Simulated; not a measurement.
A sound run on Ta (Fm-3m), total moment held at 0.5 μB (DFT, PBE, all-electron LAPW, scalar-relativistic):

```yaml
crystal:
  lattice:
    - [0.0, 2.11, 2.11]
    - [2.11, 0.0, 2.11]
    - [2.11, 2.11, 0.0]
  atoms:
    - { symbol: Ta, position: [0.0, 0.0, 0.0], spin: 0.5 }
magnetization:
  spin_polarized: true
  initial_magnetization: 0.5
  spin_locking: { lock_magnetization: hard }
kpoints:
  mp_grid: { grid: [13, 13, 13] }
scf:
  occupations: { method: fermi_dirac, width: 0.03 }
  lower_state_search: "off"
hamiltonian:
  xc: pbe
  pseudopotentials: { kind: all_electron, lapw: { basis_error: 0.001 } }
output:
  forces: true
  stress: true
  eigenvalues: false
```

It converged in 9 iterations. Site moments (μB): Ta 0.41. Cell moment 0.50 μB. Pressure 1.14 GPa.

The input is then changed, output keys apart:

```diff
+  mixing: { preconditioner: kerker_dos }
```

Task: What happens?

Result: Self-consistency was reached. Free energy -424568.8046 eV against -424568.8046 eV, cell moment 0.50 μB, pressure 1.13 GPa. The change did no harm here: the energy is that of the sound run to 1 meV per atom.
```
settings of this run that can trade accuracy for cost: output.eigenvalues: false. Do not mix this run's numbers with those of runs without the same settings; the input reference describes each key
LAPW: plane waves up to 7.839 Å⁻¹, error target 1.0e-3 eV per atom; small_component_spin mean_spin; Ta in spheres of 1.492 Å, 37 of its electrons in bands, Dirac shells [] (how accurate: hamiltonian.pseudopotentials.lapw.basis_error, Limitations)
Engine: dft
Pseudopotentials: kind: all_electron
Pseudopotential: Ta, LAPW, valence charge 37, lapw/all_electron/scalar/gaussian/Ta, Koelling and Harmon's equation, gaussian nucleus
Functional definition: PBE
  parameter kappa = 0.804
  parameter beta = 0.06672455060314922
  exchange = pbe_x(kappa = kappa, mu = beta*pi^2/3)
  correlation = pbe_c(beta = beta)
Crystal: 1 atoms, lattice volume = 18.788 Å³
Basis set: ecut = 234.13808039447653 eV, 169 PW (Γ), exchange–correlation at level 2
Bands: 23, of which v1, the nominal top of the filled ones, is band 19 counted from 1 (18 counted from 0)
Symmetry: 48 space group operations
Space group: Fm-3m (ITA 225), of the structure as read, at distance tolerance 2.7e-5 Å
Magnetic group: BNS 225.116 (UNI 1618), of the structure as read, at distance tolerance 2.7e-5 Å
k-points: 84 of 2197
Non-local potential: Ta, projectors of the file, none
Initial density: superposition of atomic densities (chi_scale 0.1, normalization cell)
Starting moments: Σ|m| = 0.5 μB on 1 of 1 site
Initial wavefunctions: plane waves of lowest kinetic energy (no species holds an atomic orbital)
Functional: x = pbe(κ = 0.804, μ = 0.2195149727645171), c = pbe(β = 0.06672455060314922)
[...]
Entropy (-TS):   -0.004213 eV (-4.213 meV/atom)
Fermi energy:    24.106436 (↑ 24.332699, ↓ 23.880172) eV
--- Per-component energies (eV) ---
  E_band       = -1896.236669
  E_kinetic    = 473935.180106
  E_xc         = -8623.045594
  E_electrostatic = -889880.934849  (all electrons and nuclei)
  E_smearing   = -0.004213  (= −TS)
  E_closure    = 0.000000  (closes the sum)
  E_atoms      = -424559.369556  (free atoms, spherical and without spin; not in F)
  Σ components = -424568.804550   (vs F -424568.804550, Δ=0.00e0)
  Basis errors (estimates in eV, not in F): energy 2.1e-4 per atom: plane waves 1.8e-4 (9.0e-5 summed), levels above the bands 4.4e-124, relativity 6.8e-8, radial functions 3.0e-5, core shells 3.7e-7; eigenvalues (radial functions only) 3.2e-6; not estimated: angular momenta, meshes, grids; target (lapw.basis_error) 1.0e-3; muffin-tin radii Ta 1.492 Å
--- Forces (eV/Å), atoms counted from 1 ---
  atom   1  Ta     0.00000000     0.00000000    -0.00000000
  max |Σ_I F_I| component: 1.27e-31 eV/Å
--- Stress (GPa, compression-positive) ---
        1.134745       0.000000       0.000000
        0.000000       1.134745       0.000000
        0.000000       0.000000       1.134745
  P = ⅓ Tr σ = 1.1347 GPa (11.347 kbar)
settings of this run that can trade accuracy for cost: output.eigenvalues: false. Do not mix this run's numbers with those of runs without the same settings; the input reference describes each key
```

Run times: of two timed runs behind this, the shorter took 15 s of wall time and the longer 18 s, on one thread of Arm Neoverse V2. Launch command: `dft run input.yaml --threads 1 --pin off --max-ram 3072MiB --backend cpu --events-out ev --progress --plain --runs-dir out`. The hosts were shared, so the times are rough. The program was a development build.
